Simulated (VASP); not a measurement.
MgBr2:

```
Mg Br
1.0
     3.85747    0.00000    0.00000
    -1.92873    3.34067    0.00000
     0.00000    0.00000    6.40192
Mg Br
1 2
Direct
  0.00000 0.00000 0.00000
  0.33333 0.66667 0.23348
  0.66667 0.33333 0.76652
```

The cell comes from a database or a generator and needn't be the stable form of this composition.

| Item | Value |
| --- | --- |
| Program | VASP 6.6.1 |
| Task | relaxation of cell and atoms |
| Functional | PBE |
| Dispersion | D3(BJ) |
| Potentials or basis | VASP PAW PBE potentials, release 64 (Mg, Br) |
| Cutoff | 600 eV |
| k mesh | 9 × 9 × 4 |
| Occupations | gaussian, width 0.02 eV |
| Spin | no spin polarisation |

At the start: pressure -0.6 GPa; volume 27.50 Å³/atom.

**Question.** Where does the relaxation end?

**Answer.** Over 9 steps the energy falls by 2.6 meV/atom and the volume is 26.38 Å³/atom (-4.1 %); space group P-3m1 (No. 164, to 0.05 Å).

Step by step:
| step | energy change (eV) | largest force (eV/Å) | pressure (GPa) | volume (Å³) |
| --- | --- | --- | --- | --- |
| 1 | 0.0000 | 0.0428 | -0.60 | 82.50 |
| 2 | -0.0036 | 0.1012 | -0.07 | 81.27 |
| 3 | -0.0038 | 0.1199 | 0.11 | 80.88 |
| 4 | -0.0052 | 0.0759 | 0.03 | 80.73 |
| 5 | -0.0058 | 0.0243 | -0.05 | 80.55 |
| 6 | -0.0062 | 0.0224 | -0.04 | 80.39 |
| 7 | -0.0072 | 0.0161 | -0.03 | 79.91 |
| 8 | -0.0079 | 0.0011 | 0.02 | 78.95 |
| 9 | -0.0079 | 0.0041 | 0.01 | 79.14 |

Final structure:
```xyz
3
Lattice="3.8159 0.0000 0.0000 -1.9080 3.3047 0.0000 0.0000 0.0000 6.2757" Properties=species:S:1:pos:R:3 pbc="T T T"
Mg    0.0000    0.0000    0.0000
Br    0.0000    2.2031    1.5093
Br    1.9080    1.1016    4.7664
```

Run time: the PBE+D3(BJ) cell relaxation behind this (3 atoms in its input) took 4.2 min (wall time) on one MPI rank of Intel Xeon Platinum 8488C (Sapphire Rapids). The command was `mpirun -np 1 vasp_std > vasp.out`. The host was shared with other jobs, which can slow a run.
